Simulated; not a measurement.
LuPO₄: ¹⁷O NMR of the central transition

Cell: an entry of the Crystallography Open Database (COD) (listed for 1173 K), ions relaxed with PBE at fixed cell.

Space group I4_1/amd:1 (No. 141); a = 6.8249, c = 5.9932 Å.

| site | Wyckoff | site symmetry | x | y | z |
| --- | --- | --- | --- | --- | --- |
| Lu | 4a | -4m2 | 0.0000 | 0.5000 | 0.2500 |
| P | 4b | -4m2 | 0.0000 | 0.0000 | 0.5000 |
| O | 16h | .m. | 0.0000 | 0.1769 | 0.3372 |

One atom of each set is listed; the run and its k-mesh use a cell of 12 atoms with edges of 5.68, 5.68, 5.68 Å.

All values are calculated (DFT, PBE, plane waves and PAW, scalar-relativistic, 420 eV cutoff, Γ-centred 5×5×5 k-points, Fermi–Dirac smearing 0.02 eV), not measured.

¹⁷O has I = 5/2 and Q = -25.58 mb (Pyykkö 2018); at 16.4 T its Larmor frequency is ν₀ = 94.7 MHz. Only the quadrupole interaction is simulated: positions count from each site's isotropic chemical shift, and J coupling is left out, as are shift anisotropy and dipolar coupling, which fast spinning averages.

Question: Give C_Q, η, the quadrupolar product P_Q = |C_Q|(1 + η²/3)^½, the second-order isotropic shift and the breadth of the pattern (fast magic-angle spinning) for each O site.

Answer: 

| site | first shell | C_Q (MHz) | η | P_Q (MHz) | δ_QIS (ppm) | breadth (kHz) |
| --- | --- | --- | --- | --- | --- | --- |
| O | 1 P at 1.55 Å, 2 Lu at 2.27–2.35 Å | -5.78 | 0.21 | 5.82 | -22.7 | 4.86 |

δ_QIS = −(ν_Q²/30ν₀²)[I(I+1) − 3/4](1 + η²/3) × 10⁶ ppm with ν_Q = 3|C_Q|/[2I(2I−1)]; it falls as 1/B₀² in ppm, and the breadth as 1/B₀ in kHz.

At O V_zz points along its shortest bond, to P (within 4°).

Without spin–orbit coupling the gradients at and beside Lu can be off by some per cent, at some sites by more.

The relaxation (5 steps) took 51 s of wall time (51 s of CPU time) and 0.54 GiB at its peak, on 1 thread of Arm Neoverse V1 (aarch64; 8 cores open to the job, memory cap 2.5 GiB, no GPU), a shared host with a load of 0.3 a core.
